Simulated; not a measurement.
FeSb:

```xyz
4
Lattice="4.0600 0.0000 0.0000 -2.0300 3.5161 0.0000 0.0000 0.0000 5.1300" Properties=species:S:1:pos:R:3 pbc="T T T"
Sb    2.0300    1.1720    3.8475
Sb    0.0000    2.3440    1.2825
Fe    0.0000    0.0000    2.5650
Fe    0.0000    0.0000    0.0000
```

```yaml
Program: an electronic-structure code
Task: single point
Functional: PBE
Potentials_or_basis: built-in PAW
Cutoff: "420 eV (not typed: the program's choice for these potentials)"
k_mesh: 8 × 8 × 5
Occupations: fermi-dirac, width 0.05 eV
Spin: collinear spin, ferromagnetic start
Starting_moments: "[0.0, 0.0, 3.0, 3.0] μB"
```

On this cell: pressure -3.9 GPa; largest force under 0.003 eV/Å; net moment 2.97 μB per cell; site moments Sb -0.07; Fe +1.61 μB; band gap on the k mesh none (metal or under the smearing width).

The same run follows on a disturbed copy (atoms moved at random, drawn with an rms of 0.05 Å):

```
CELL_PARAMETERS angstrom
4.06000 0.00000 0.00000
-2.03000 3.51606 0.00000
0.00000 0.00000 5.13000
ATOMIC_POSITIONS crystal
Sb 0.66531 0.32405 0.74813
Sb 0.35125 0.67929 0.24780
Fe 0.00019 0.00581 0.49423
Fe 0.99056 0.99550 0.99529
```

Q: What does the disturbed cell give?

A: The energy (extrapolated to zero smearing) moves by +8.6 meV/atom; pressure -3.7 GPa; largest force 0.599 eV/Å; net moment 2.96 μB per cell; site moments Sb -0.06; Fe +1.60, +1.59 μB; band gap on the k mesh none (metal or under the smearing width).

Forces in eV/Å, atoms in the order of the input:
```
Sb  -0.213  0.260 -0.043
Sb  -0.497 -0.334 -0.019
Fe   0.287 -0.071  0.074
Fe   0.423  0.145 -0.012
```

Stress tensor (GPa, compression positive):
```
-1.74  0.55 -0.02
 0.55 -3.97 -0.04
-0.02 -0.04 -5.29
```

Caveats: only a ferromagnetic start was run, and an antiferromagnetic order may lie lower in energy.

Time and hardware: of two timed runs behind this (PBE single point; inputs of 4 atoms), the shorter took 30 s of wall time and the longer 3.3 min, on one thread of Intel Xeon at 2.3 GHz. Launch command: `dft run input.yaml --threads 1 --pin off --max-ram 3584MiB --backend cpu --events-out ev --progress --plain --runs-dir out`. The hosts were shared, and the program was a development build.
